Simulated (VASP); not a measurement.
# TiO₂: convergence, self-consistent run

TiO₂, P4_2/mnm (no. 136), 6 atoms in the cell. RevPBE; PAW potentials Ti_sv, O (PBE set). VASP 6.6.1.

Wanted: energy within 0.2 meV/atom; levels at the zone centre within 0.003 eV.

Levels at the zone centre: counted from the valence top at that point.

POSCAR:
```
TiO2
1.0
    4.5998373239      0.0000000000      0.0000000000
    0.0000000000      4.5998373239      0.0000000000
    0.0000000000      0.0000000000      2.9592135600
Ti O
2 4
Direct
    0.0000000000      0.0000000000      0.5000000000
    0.5000000000      0.5000000000      0.0000000000
    0.3043213200      0.3043213200      0.5000000000
    0.1956786800      0.8043213200      0.0000000000
    0.8043213200      0.1956786800      0.0000000000
    0.6956786800      0.6956786800      0.5000000000
```

## How the run starts

| How the run starts | Energy less reference (meV/atom) | Levels at the zone centre, largest deviation (eV) | Time (s) |
|---|---|---|---|
| from scratch: 15 SCF iterations | 0.00 | 0.0000 | 28 |
| density of a coarse mesh (ICHARG 1): 15 + 12 SCF iterations (time of both runs) | 0.00 | 0.0007 | 34 |
| orbitals of a lower cutoff (ISTART 1): 15 + 7 SCF iterations (time of both runs) | 0.00 | 0.0010 | 37 |
| orbitals of a loose run: 11 + 7 SCF iterations (time of both runs) | 0.00 | 0.0015 | 29 |

Chosen: from scratch: 15 SCF iterations; no other choice that stays within the tolerance saves 30 % of the time.

The chosen settings are those of the reference run.

Values of the reference run: Levels at the zone centre: -0.4534, 0, 1.866 eV from the valence top at Gamma.

## The input

INCAR:
```
GGA = RE
ISMEAR = 0
SIGMA = 0.03
LWAVE = F
LCHARG = F
ISIF = 2
PREC = Accurate
LASPH = T
LREAL = F
ALGO = Normal
EDIFF = 1E-6
NELM = 120
GGA_COMPAT = F
ENCUT = 520
EFERMI = MIDGAP
```

KPOINTS:
```
k-points
0
Gamma
  5 5 8
```

Commands:
```
cat potpaw_PBE.64/Ti_sv/POTCAR potpaw_PBE.64/O/POTCAR > POTCAR
mpirun -np 1 vasp_std > vasp.out
```

The chosen input took VASP 6.6.1 28 s on 1 core (Intel Xeon Platinum 8488C (Sapphire Rapids)), a shared host.

## An input that fails: restart asked without its files

VASP's message: ERROR: charge density could not be read from file CHGCAR for ICHARG>10.

Changes against the starting input:
```
- NELM = 120
+ NELM = 60
+ ICHARG = 11
```
